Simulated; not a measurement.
A plane-wave DFT run (scalar-relativistic PAW potentials unless the input names others): input and command.

```yaml
crystal:
  lattice:
    - [4.2860948229, 0.0, 0.0]
    - [0.0, 4.2860948229, 0.0]
    - [0.0, 0.0, 10.9898489716]
  atoms:
    - { symbol: Sn, position: [0.5, 0.0, 0.3577450673] }
    - { symbol: Sn, position: [0.0, 0.5, 0.6286059735] }
    - { symbol: Se, position: [0.5, 0.0, 0.6150878825] }
    - { symbol: Se, position: [0.0, 0.5, 0.3849121175] }
basis:
  ecutwfc: 500
kpoints:
  mp_grid: { grid: [6, 6, 4] }
hamiltonian:
  xc: r2scan
scf:
  max_iter: 50
output:
  forces: true
  eigenvalues: true
  stress: true
```

```bash
dft run input.yaml --threads 1 --pin off --max-ram 2560MiB --backend cpu --events-out ev --progress --plain --runs-dir out
```

**Question.** Will this input run?

**Answer.** The program refuses it, because of no occupation method (scf.occupations: {"method": "gaussian", "width": 0.05} → not typed). With the sound run's settings it is accepted.

Abridged log:
```
Error: YAML parse error: `scf.occupations.method` is required: fixed only where the cell keeps a band gap throughout the run, explicit beside scf.occupations.values (under evaluate: without them), else a smearing such as fermi_dirac (scf.occupations.width is optional; its entry in the input reference gives the default)
```